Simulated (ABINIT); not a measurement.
Crystal: CaCl2 (Hydrophilite).

```
Ca Cl
1.0
     6.24000    0.00000    0.00000
     0.00000    6.43000    0.00000
     0.00000    0.00000    4.20000
Ca Cl
2 4
Direct
  0.50000 0.50000 0.50000
  0.00000 0.00000 0.00000
  0.22500 0.82500 0.50000
  0.77500 0.17500 0.50000
  0.72500 0.67500 0.00000
  0.27500 0.32500 0.00000
```

- Program: ABINIT 10.8.3 (patched build)
- Task: relaxation of cell and atoms
- Functional: LDA
- Potentials or basis: JTH PAW LDA v2.0
- Cutoff: 680 eV
- k mesh: 2 × 2 × 3
- Occupations: fermi-dirac, width 0.05 eV
- Spin: no spin polarisation

At the start: pressure -2.7 GPa; volume 28.09 Å³/atom.

Task: How do energy, volume and symmetry change on relaxing?

Result: Over 18 steps the energy falls by 22.2 meV/atom and the volume is 25.77 Å³/atom (-8.2 %); space group Pnnm (No. 58, to 0.05 Å).

The path:
```tsv
step	energy change (eV)	largest force (eV/Å)	pressure (GPa)	volume (Å³)
1	0.0000	0.2094	-2.72	168.52
2	-0.0252	0.1908	-2.46	167.12
3	-0.1157	0.0529	0.55	155.12
4	-0.1202	0.0324	-0.07	157.16
5	-0.1211	0.0281	-0.10	157.19
6	-0.1295	0.0347	-0.27	156.07
7	0.1547	0.7061	-0.60	149.97
8	-0.1308	0.0244	-0.04	155.26
9	-0.1312	0.0275	-0.01	155.09
10	0.4050	0.6781	6.00	135.44
11	-0.1325	0.0251	0.12	154.45
12	-0.1328	0.0165	0.08	154.51
13	-0.1332	0.0081	-0.04	154.79
14	-0.1333	0.0087	-0.07	154.86
15	-0.1333	0.0065	-0.06	154.84
16	-0.1333	0.0053	-0.03	154.72
17	-0.1334	0.0038	0.00	154.65
18	-0.1334	0.0011	0.00	154.64
```

Final structure:
```cif
data_structure
_symmetry_space_group_name_H-M 'P 1'
_symmetry_Int_Tables_number 1
_cell_length_a 6.0522
_cell_length_b 6.2913
_cell_length_c 4.0613
_cell_angle_alpha 90.000
_cell_angle_beta 90.000
_cell_angle_gamma 90.000
_cell_volume 154.64
loop_
_atom_site_label
_atom_site_type_symbol
_atom_site_fract_x
_atom_site_fract_y
_atom_site_fract_z
_atom_site_occupancy
Ca1 Ca 0.50000 0.50000 0.50000 1
Ca2 Ca 0.00000 0.00000 0.00000 1
Cl1 Cl 0.23831 0.84321 0.50000 1
Cl2 Cl 0.76169 0.15679 0.50000 1
Cl3 Cl 0.73831 0.65679 0.00000 1
Cl4 Cl 0.26169 0.34321 0.00000 1
```

Caveat: the k mesh is coarse (spacing up to 0.50 Å⁻¹), so the values aren't converged.

Timing: the LDA cell relaxation behind this (6 atoms in its input) took 15 min of wall time on one thread of Arm Neoverse V2. Command: `abinit run.abi > log 2>&1`. The host was shared with other jobs.
